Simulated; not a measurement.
# NiB2Mo2: the cost of one run

Computed with an electronic-structure code (DFT PBE, PAW, plane waves, scalar-relativistic, unless a step's input says otherwise).

### Step 1. The structure to begin with

Symmetry: Immm, No. 71, orthorhombic system. The conventional cell has a = 3.180 Å, b = 4.550 Å, c = 7.070 Å, α = 90.00°, β = 90.00°, γ = 90.00°. Ni (site symmetry mmm) is surrounded by 4 B at 2.10 Å. Mo (site symmetry mm2) is surrounded by 6 B at 2.31 to 2.52 Å and 4 Ni at 2.65 to 2.68 Å. B (site symmetry m2m) has 1 B at 1.82 Å and 2 Ni at 2.10 Å and 6 Mo at 2.31 to 2.52 Å as nearest neighbours.

Coordinates:

```
Ni Mo B
1.0
    -1.59000    2.27500    3.53500
     1.59000   -2.27500    3.53500
     1.59000    2.27500   -3.53500
Ni Mo B
1 2 2
Direct
  0.00000 0.00000 0.00000
  0.30000 0.80000 0.50000
  0.70000 0.20000 0.50000
  0.70000 0.50000 0.20000
  0.30000 0.50000 0.80000
```

In tables a label like B5 counts atoms in the order of input.yaml; a structure file may count by element.

First come: parallel moments, plain SCF; opposed moments +--, plain SCF; no spin polarisation; spin on, no moments given (the program may seed its own), plain SCF. What is tried next depends on their ends.

“Plain SCF” means no search for lower states. 

The total moment includes the space between the atomic spheres.

### Step 2. Parallel moments, plain SCF

File input.yaml:

```yaml
crystal:
  lattice:
    - [-1.59, 2.275, 3.535]
    - [1.59, -2.275, 3.535]
    - [1.59, 2.275, -3.535]
  atoms:
    - { symbol: Ni, position: [0.0, 0.0, 0.0], spin: 2.0 }
    - { symbol: Mo, position: [0.3, 0.8, 0.5], spin: 2.0 }
    - { symbol: Mo, position: [0.7, 0.2, 0.5], spin: 2.0 }
    - { symbol: B, position: [0.7, 0.5, 0.2] }
    - { symbol: B, position: [0.3, 0.5, 0.8] }
magnetization:
  spin_polarized: true
hamiltonian:
  xc: pbe
  pseudopotentials: { kind: paw }
basis:
  ecutwfc: 420
kpoints:
  mp_grid: { grid: [5, 7, 8] }
scf:
  occupations: { method: fermi_dirac, width: 0.05 }
  lower_state_search: "off"
output:
  forces: true
  stress: true
  write_density: true
  write_potential: true
  elf: true
  volumetric_format: npy
```

The run is started by

```
dft run input.yaml --threads 2 --pin off --max-ram 5120MiB --backend cpu --events-out ev --progress --plain --runs-dir out
```

Q: Estimate wall time and peak memory on 2 threads of Arm Neoverse V1, shared host.

About 44 s, with a peak of 0.62 GiB.
